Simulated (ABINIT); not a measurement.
# HfN (Fm-3m) in ABINIT: notebook

One crystal, HfN, is run at these levels: revPBE, PBEsol, BP86, LDA-PZ; tasks: band structure, equation of state.

Program: ABINIT 10.8.3 (patched build). These are calculated values, not measurements. Logs are shortened: lines on timing, memory, paths and dates and some standing lists are left out, and cuts for length are marked. The log counts tension as positive stress, the text compression.

### 1 The crystal as given

It takes space group Fm-3m (No. 225, cubic). The conventional cell has a = 4.512 Å, b = 4.512 Å, c = 4.512 Å, α = 90.00°, β = 90.00°, γ = 90.00°. Around Hf (site symmetry m-3m) lie 6 N at 2.26 Å. N (site symmetry m-3m) has 6 Hf at 2.26 Å as nearest neighbours.

### 2 Band structure, revPBE

Contents of run.abi:

```
ndtset 2

pp_dirpath "./"
pseudos "Hf.GGA_PBE-JTH.xml, N.GGA_PBE-JTH.xml"

acell 3*1.0
rprim
     0.0000000000     4.2632221372     4.2632221372
     4.2632221372     0.0000000000     4.2632221372
     4.2632221372     4.2632221372     0.0000000000
ntypat 2
znucl 72 7
natom 2
typat 1 2
xred
     0.0000000000     0.0000000000     0.0000000000
     0.5000000000     0.5000000000     0.5000000000

ecut 707.496042 eV
pawecutdg 48.0

ixc 14

occopt 3
tsmear 0.05 eV

nstep 100

iomode 3
prtwf 0
prteig 0
prtebands 0
prtden1 1

kptopt1 1
ngkpt1 10 10 10
nshiftk1 1
shiftk1 0.0 0.0 0.0
nband1 13
tolvrs1 1.0e-9

iscf2 -2
getden2 1
nband2 19
nbdbuf2 4
tolwfr2 1.0e-11
kptopt2 -9
ndivsm2 5
prteig2 1
kptbounds2
     0.0000000000     0.0000000000     0.0000000000
     0.5000000000     0.0000000000     0.5000000000
     0.5000000000     0.2500000000     0.7500000000
     0.3750000000     0.3750000000     0.7500000000
     0.0000000000     0.0000000000     0.0000000000
     0.5000000000     0.5000000000     0.5000000000
     0.6250000000     0.2500000000     0.6250000000
     0.5000000000     0.2500000000     0.7500000000
     0.5000000000     0.5000000000     0.5000000000
     0.3750000000     0.3750000000     0.7500000000
```

Potentials or basis: JTH PAW PBE v2.0.

Run with:

```bash
$ abinit run.abi > log 2>&1
```

run.abo:

```text
.Version 10.8.3 of ABINIT
 DATASET    1 : space group Fm -3 m (#225); Bravais cF (face-center cubic)
================================================================================
 Values of the parameters that define the memory need for DATASET  1.
     intxc =       0    ionmov =       0      iscf =      17    lmnmax =      18
     lnmax =       6     mgfft =      30  mpssoang =       3    mqgrid =    3001
     natom =       2  nloc_mem =       2    nspden =       1   nspinor =       1
    nsppol =       1      nsym =      48    n1xccc =       1    ntypat =       2
    occopt =       3   xclevel =       2
       mpw =         994          nfft =       27000          nkpt =          47
 PAW method is used; the additional fine FFT grid is defined by:
   mgfftf=        40    nfftf =     64000
================================================================================
================================================================================

 DATASET    2 : space group Fm -3 m (#225); Bravais cF (face-center cubic)
================================================================================
 Values of the parameters that define the memory need for DATASET  2.
     intxc =       0    ionmov =       0      iscf =      -2    lmnmax =      18
     lnmax =       6     mgfft =      30  mpssoang =       3    mqgrid =    3001
     natom =       2  nloc_mem =       2    nspden =       1   nspinor =       1
    nsppol =       1      nsym =      48    n1xccc =       1    ntypat =       2
    occopt =       3   xclevel =       2
       mpw =         998          nfft =       27000          nkpt =          87
 PAW method is used; the additional fine FFT grid is defined by:
   mgfftf=        40    nfftf =     64000
================================================================================
================================================================================

--------------------------------------------------------------------------------
------------- Echo of variables that govern the present computation ------------
--------------------------------------------------------------------------------
 -outvars: echo values of preprocessed input variables --------
            acell      1.0000000000E+00  1.0000000000E+00  1.0000000000E+00 Bohr
              amu      1.78490000E+02  1.40067400E+01
             ecut      2.60000000E+01 Hartree
           getden1          0
           getden2          1
             iscf1         17
             iscf2         -2
                       outvar_i_n : Printing only first  50 k-points.
              ixc          14
           jdtset        1    2
                       outvar_i_n : Printing only first  50 k-points.
           kptopt1          1
           kptopt2         -9
         kptrlatt       10    0    0      0   10    0      0    0   10
          kptrlen1     6.02910657E+01
          kptrlen2     3.00000000E+01
            natom           2
            nband1         13
            nband2         19
           nbdbuf1          0
           nbdbuf2          4
           ndtset           2
           ndivsm1          0
           ndivsm2          5
            ngfft          30      30      30
          ngfftdg          40      40      40
             nkpt1         47
             nkpt2         87
            nstep         100
             nsym          48
           ntypat           2
           occopt           3
        pawecutdg      4.80000000E+01 Hartree
         pawxcdev           0
        prtebands           0
           prteig1          0
           prteig2          1
            prtwf           0
            rprim      0.0000000000E+00  4.2632221372E+00  4.2632221372E+00
                       4.2632221372E+00  0.0000000000E+00  4.2632221372E+00
                       4.2632221372E+00  4.2632221372E+00  0.0000000000E+00
           shiftk1     0.00000000E+00  0.00000000E+00  0.00000000E+00
           shiftk2     5.00000000E-01  5.00000000E-01  5.00000000E-01
          spgroup         225
           tolvrs1     1.00000000E-09
           tolvrs2     0.00000000E+00
           tolwfr1     0.00000000E+00
           tolwfr2     1.00000000E-11
           tsmear      1.83746611E-03 Hartree
            typat      1  2
           useylm           1
                       outvars : Printing only first  50 k-points.
           xangst      0.0000000000E+00  0.0000000000E+00  0.0000000000E+00
                       2.2559999985E+00  2.2559999985E+00  2.2559999985E+00
            xcart      0.0000000000E+00  0.0000000000E+00  0.0000000000E+00
                       4.2632221372E+00  4.2632221372E+00  4.2632221372E+00
             xred      0.0000000000E+00  0.0000000000E+00  0.0000000000E+00
                       5.0000000000E-01  5.0000000000E-01  5.0000000000E-01
            znucl       72.00000    7.00000

================================================================================

 chkinp: Checking input parameters for consistency, jdtset=   1.
[... 220 lines left out ...]
meta: {optdriver: 0, ionmov: 0, optcell: 0, iscf: -2, paral_kgb: 0, }
...

 mkfilename : getden/=0, take file _DEN from output of DATASET   1.

 Exchange-correlation functional for the present dataset will be:
  GGA: revPBE functional - ixc=14
  Zhang and Yang, PRL 80, 890 (1998)

 Real(R)+Recip(G) space primitive vectors, cartesian coordinates (Bohr,Bohr^-1):
 R(1)=  0.0000000  4.2632221  4.2632221  G(1)= -0.1172822  0.1172822  0.1172822
 R(2)=  4.2632221  0.0000000  4.2632221  G(2)=  0.1172822 -0.1172822  0.1172822
 R(3)=  4.2632221  4.2632221  0.0000000  G(3)=  0.1172822  0.1172822 -0.1172822
 Unit cell volume ucvol=  1.5496866E+02 bohr^3
 Angles (23,13,12)=  6.00000000E+01  6.00000000E+01  6.00000000E+01 degrees

 Coarse grid specifications (used for wave-functions):

 getcut: wavevector=  0.0000  0.0000  0.0000  ngfft=  30  30  30
         ecut(hartree)=     26.000   => boxcut(ratio)=   2.17019

 Fine grid specifications (used for densities):

 getcut: wavevector=  0.0000  0.0000  0.0000  ngfft=  40  40  40
         ecut(hartree)=     48.000   => boxcut(ratio)=   2.12726
--------------------------------------------------------------------------------

================================================================================
 Non-SCF case, kpt    1 (  0.00000  0.00000  0.00000), residuals and eigenvalues=
  5.46E-12  3.21E-12  5.58E-12  5.07E-12  3.09E-12  3.58E-12  2.21E-12  4.79E-12
  5.58E-12  6.04E-12  4.90E-12  3.90E-12  6.62E-12  4.42E-12  2.86E-12  5.52E-08
  4.58E-06  1.81E-04  1.22E-07
 -2.2127E+00 -1.0506E+00 -1.0506E+00 -1.0506E+00 -5.5277E-01 -1.8359E-02
 -1.8359E-02 -1.8359E-02  8.1562E-02  8.1562E-02  8.1562E-02  1.6007E-01
  1.6727E-01  1.6727E-01  4.4651E-01  9.9602E-01  9.9603E-01  9.9625E-01
  1.0600E+00
 Non-SCF case, kpt    2 (  0.03571  0.00000  0.03571), residuals and eigenvalues=
  8.70E-12  4.34E-12  4.82E-12  4.90E-12  8.41E-12  6.04E-12  5.79E-12  6.22E-12
  7.05E-12  4.84E-12  5.94E-12  3.94E-12  7.52E-12  4.37E-12  2.97E-12  1.01E-06
[... 671 lines left out ...]
  3.90E-12  7.45E-12  4.67E-12  8.48E-12  6.95E-12  4.99E-12  9.85E-12  4.08E-11
  1.06E-09  2.01E-07  1.91E-06
 -2.2097E+00 -1.0751E+00 -1.0704E+00 -1.0585E+00 -4.8835E-01 -1.5225E-01
 -1.1159E-01 -9.6509E-02  7.9321E-02  2.2830E-01  2.5165E-01  3.1521E-01
  3.5576E-01  4.3805E-01  5.0586E-01  5.8381E-01  6.8581E-01  8.2795E-01
  8.6405E-01
 Non-SCF case, kpt   87 (  0.37500  0.37500  0.75000), residuals and eigenvalues=
  4.95E-12  3.75E-12  2.69E-12  4.44E-12  1.13E-12  3.24E-12  9.02E-12  7.27E-12
  3.39E-12  7.82E-12  2.74E-12  8.67E-12  5.86E-12  4.43E-12  2.64E-12  7.91E-12
  1.58E-10  1.89E-07  3.30E-06
 -2.2097E+00 -1.0751E+00 -1.0704E+00 -1.0592E+00 -4.9248E-01 -1.4050E-01
 -1.1069E-01 -8.9644E-02  6.2509E-02  2.3749E-01  2.5948E-01  3.1687E-01
  3.4035E-01  4.2665E-01  5.0128E-01  5.9713E-01  6.9352E-01  8.2098E-01
  8.6215E-01

--- !ResultsGS
iteration_state: {dtset: 2, }
comment   : Summary of ground state results
lattice_vectors:
- [  0.0000000,   4.2632221,   4.2632221, ]
- [  4.2632221,   0.0000000,   4.2632221, ]
- [  4.2632221,   4.2632221,   0.0000000, ]
lattice_lengths: [   6.02911,    6.02911,    6.02911, ]
lattice_angles: [ 60.000,  60.000,  60.000, ] # degrees, (23, 13, 12)
lattice_volume:   1.5496866E+02
convergence: {deltae:  0.000E+00, res2:  0.000E+00, residm:  9.980E-12, diffor:  0.000E+00, }
etotal    :  -6.01064715E+01
entropy   :   0.00000000E+00
fermie    :   9.55821979E-02
cartesian_stress_tensor: null
pressure_GPa: null
xred      :
- [  0.0000E+00,   0.0000E+00,   0.0000E+00, Hf]
- [  5.0000E-01,   5.0000E-01,   5.0000E-01,  N]
cartesian_forces: null
force_length_stats: {min: null, max: null, mean: null, }
...

 Integrated electronic density in atomic spheres:
 ------------------------------------------------
 Atom  Sphere_radius  Integrated_density
    1        2.41119          9.67861510
    2        1.20497          2.57583659

================================================================================

 ----iterations are completed or convergence reached----

 Mean square residual over all n,k,spin=   47.999E-13; max=  99.801E-13
 reduced coordinates (array xred) for    2 atoms
       0.000000000000      0.000000000000      0.000000000000
       0.500000000000      0.500000000000      0.500000000000

 cartesian coordinates (angstrom) at end:
    1      0.00000000000000     0.00000000000000     0.00000000000000
    2      2.25599999849293     2.25599999849293     2.25599999849293
 length scales=  1.000000000000  1.000000000000  1.000000000000 bohr
              =  0.529177210544  0.529177210544  0.529177210544 angstroms
 Eigenvalues (hartree) for nkpt=  87  k points:
 kpt#   1, nband= 19, wtk=  1.00000, kpt=  0.0000  0.0000  0.0000 (reduced coord)
  -2.21266   -1.05060   -1.05060   -1.05060   -0.55277   -0.01836   -0.01836   -0.01836
   0.08156    0.08156    0.08156    0.16007    0.16727    0.16727    0.44651    0.99602
   0.99603    0.99625    1.06005
 kpt#   2, nband= 19, wtk=  1.00000, kpt=  0.0357  0.0000  0.0357 (reduced coord)
  -2.21263   -1.05108   -1.05075   -1.05075   -0.55132   -0.02835   -0.02055   -0.02055
   0.07891    0.08619    0.08619    0.16264    0.16808    0.17821    0.45153    0.97099
   0.97099    0.99675    1.04454
 kpt#   3, nband= 19, wtk=  1.00000, kpt=  0.0714  0.0000  0.0714 (reduced coord)
  -2.21251   -1.05247   -1.05118   -1.05118   -0.54714   -0.05201   -0.02596   -0.02596
   0.07142    0.09884    0.09884    0.16630    0.17047    0.20869    0.46609    0.92809
   0.92809    0.99894    1.00245
 kpt#   4, nband= 19, wtk=  1.00000, kpt=  0.1071  0.0000  0.1071 (reduced coord)
  -2.21233   -1.05464   -1.05187   -1.05187   -0.54069   -0.08004   -0.03250   -0.03250
   0.06027    0.11716    0.11716    0.17166    0.17439    0.24844    0.48894    0.88328
   0.88328    0.94514    1.00257
 kpt#   5, nband= 19, wtk=  1.00000, kpt=  0.1429  0.0000  0.1429 (reduced coord)
[... 317 lines left out ...]
   0.11688    0.21319    0.23938    0.32412    0.38243    0.44655    0.48248    0.59394
   0.64432    0.87632    0.87990
 kpt#  85, nband= 19, wtk=  1.00000, kpt=  0.4028  0.4028  0.6944 (reduced coord)
  -2.20982   -1.07684   -1.06835   -1.05780   -0.48342   -0.16574   -0.11358   -0.10350
   0.09758    0.21986    0.24479    0.31817    0.36982    0.44723    0.49425    0.58591
   0.66719    0.85039    0.86837
 kpt#  86, nband= 19, wtk=  1.00000, kpt=  0.3889  0.3889  0.7222 (reduced coord)
  -2.20974   -1.07509   -1.07045   -1.05855   -0.48835   -0.15225   -0.11159   -0.09651
   0.07932    0.22830    0.25165    0.31521    0.35576    0.43805    0.50586    0.58381
   0.68581    0.82795    0.86405
 kpt#  87, nband= 19, wtk=  1.00000, kpt=  0.3750  0.3750  0.7500 (reduced coord)
  -2.20970   -1.07510   -1.07036   -1.05919   -0.49248   -0.14050   -0.11069   -0.08964
   0.06251    0.23749    0.25948    0.31687    0.34035    0.42665    0.50128    0.59713
   0.69352    0.82098    0.86215

== END DATASET(S) ==============================================================
================================================================================

 -outvars: echo values of variables after computation  --------
            acell      1.0000000000E+00  1.0000000000E+00  1.0000000000E+00 Bohr
           etotal1    -6.0106471471E+01
            fcart1    -0.0000000000E+00 -0.0000000000E+00 -0.0000000000E+00
                      -0.0000000000E+00 -0.0000000000E+00 -0.0000000000E+00
            rprim      0.0000000000E+00  4.2632221372E+00  4.2632221372E+00
                       4.2632221372E+00  0.0000000000E+00  4.2632221372E+00
                       4.2632221372E+00  4.2632221372E+00  0.0000000000E+00
           strten1    -2.7725748735E-04 -2.7725748735E-04 -2.7725748735E-04
                       0.0000000000E+00  0.0000000000E+00  0.0000000000E+00
           xangst      0.0000000000E+00  0.0000000000E+00  0.0000000000E+00
                       2.2559999985E+00  2.2559999985E+00  2.2559999985E+00
             xred      0.0000000000E+00  0.0000000000E+00  0.0000000000E+00
                       5.0000000000E-01  5.0000000000E-01  5.0000000000E-01
 Calculation completed.
```

It took 52 s on 1 thread of Arm Neoverse V2, shared host; peak memory 0.14 GiB.

What came out:

* Free energy: -1635.5804 eV
* Pressure: 8.2 GPa
* Band gap on the k mesh: none (metal or under the smearing width)
* Valence electrons inside the program's atomic spheres: Hf 9.68; N 2.58

Levels at the corners of the path, in eV from the Fermi level:
| point | band 6 | band 7 | band 8 | band 9 | band 10 | band 11 |
| --- | --- | --- | --- | --- | --- | --- |
| Γ | -3.10 | -3.10 | -3.10 | -0.38 | -0.38 | -0.38 |
| X | -5.50 | -3.87 | -3.77 | -3.77 | 4.10 | 5.54 |
| W | -6.24 | -5.56 | -5.56 | 1.09 | 1.09 | 5.54 |
| K | -6.42 | -5.61 | -5.04 | -0.90 | 3.86 | 4.46 |
| Γ | -3.10 | -3.10 | -3.10 | -0.38 | -0.38 | -0.38 |
| L | -8.97 | -6.27 | -6.27 | 3.26 | 3.70 | 3.70 |
| U | -6.42 | -5.61 | -5.04 | -0.90 | 3.86 | 4.46 |
| W | -6.24 | -5.56 | -5.56 | 1.09 | 1.09 | 5.54 |
| L | -8.97 | -6.27 | -6.27 | 3.26 | 3.70 | 3.70 |
| K | -6.42 | -5.61 | -5.04 | -0.90 | 3.86 | 4.46 |

Caveat: the PAW data sets were made with another functional, which shifts forces and pressure a little; spin-orbit coupling is left out, which moves the levels of the heavy elements.

### 3 Band structure, PBEsol

Changes to run.abi since step 2:

```diff
@@ -1,3 +1,5 @@
+# Datasets: ground state, then fixed potential
 ndtset 2
 
+# Pseudopotentials
 pp_dirpath "./"
@@ -5,7 +7,8 @@
 
-acell 3*1.0
+# Structure
+acell 6.0291065658 6.0291065658 6.0291065658
 rprim
-     0.0000000000     4.2632221372     4.2632221372
-     4.2632221372     0.0000000000     4.2632221372
-     4.2632221372     4.2632221372     0.0000000000
+     0.0000000000     0.7071067812     0.7071067812
+     0.7071067812     0.0000000000     0.7071067812
+     0.7071067812     0.7071067812     0.0000000000
 ntypat 2
@@ -18,12 +21,17 @@
 
-ecut 707.496042 eV
+# Plane-wave basis
+ecut 26.0
 pawecutdg 48.0
 
-ixc 14
+# Exchange and correlation
+ixc -116133
 
+# Bands and occupations
 occopt 3
-tsmear 0.05 eV
+tsmear 0.00183747
 
+# SCF cycle
 nstep 100
 
+# Output
 iomode 3
@@ -32,4 +40,6 @@
 prtebands 0
+enunit 1
 prtden1 1
 
+# Dataset 1
 kptopt1 1
@@ -41,2 +51,3 @@
 
+# Dataset 2: bands along G-X-W-K-G-L-U-W-L-K
 iscf2 -2
@@ -47,4 +58,5 @@
 kptopt2 -9
-ndivsm2 5
+ndivsm2 6
 prteig2 1
+prtvol2 -3
 kptbounds2
```

Potentials or basis: JTH PAW PBE v2.0.

Run with:

```bash
$ abinit run.abi > log 2>&1
```

It took 64 s on 1 thread of Arm Neoverse V2, shared host; peak memory 0.15 GiB.

Results (log left out):

```
Free energy                                           : -1638.6693 eV
Pressure                                              : -3.3 GPa
Band gap on the k mesh                                : none (metal or under the smearing width)
Valence electrons inside the program's atomic spheres : Hf 9.70; N 2.56
```

Levels at the corners of the path, in eV from the Fermi level:
```csv
point,band 4,band 5,band 6,band 7,band 8,band 9,band 10,band 11,band 12,band 13
Γ,-31.06,-17.49,-3.02,-3.02,-3.02,-0.41,-0.41,-0.41,1.81,1.93
X,-31.38,-16.39,-5.44,-3.90,-3.70,-3.70,4.09,5.56,5.56,5.63
W,-31.41,-15.76,-6.21,-5.51,-5.51,1.10,1.10,5.58,5.58,6.15
K,-31.30,-15.81,-6.39,-5.56,-4.99,-0.90,3.88,4.47,6.06,6.68
Γ,-31.06,-17.49,-3.02,-3.02,-3.02,-0.41,-0.41,-0.41,1.81,1.93
L,-31.15,-14.71,-8.97,-6.24,-6.24,3.28,3.71,3.71,4.39,8.89
U,-31.30,-15.81,-6.39,-5.56,-4.99,-0.90,3.88,4.47,6.06,6.68
W,-31.41,-15.76,-6.21,-5.51,-5.51,1.10,1.10,5.58,5.58,6.15
L,-31.15,-14.71,-8.97,-6.24,-6.24,3.28,3.71,3.71,4.39,8.89
K,-31.30,-15.81,-6.39,-5.56,-4.99,-0.90,3.88,4.47,6.06,6.68
```

Caveat: the PAW data sets were made with another functional, which shifts forces and pressure a little; spin-orbit coupling is left out, which moves the levels of the heavy elements.

[end of part 1 of 2]
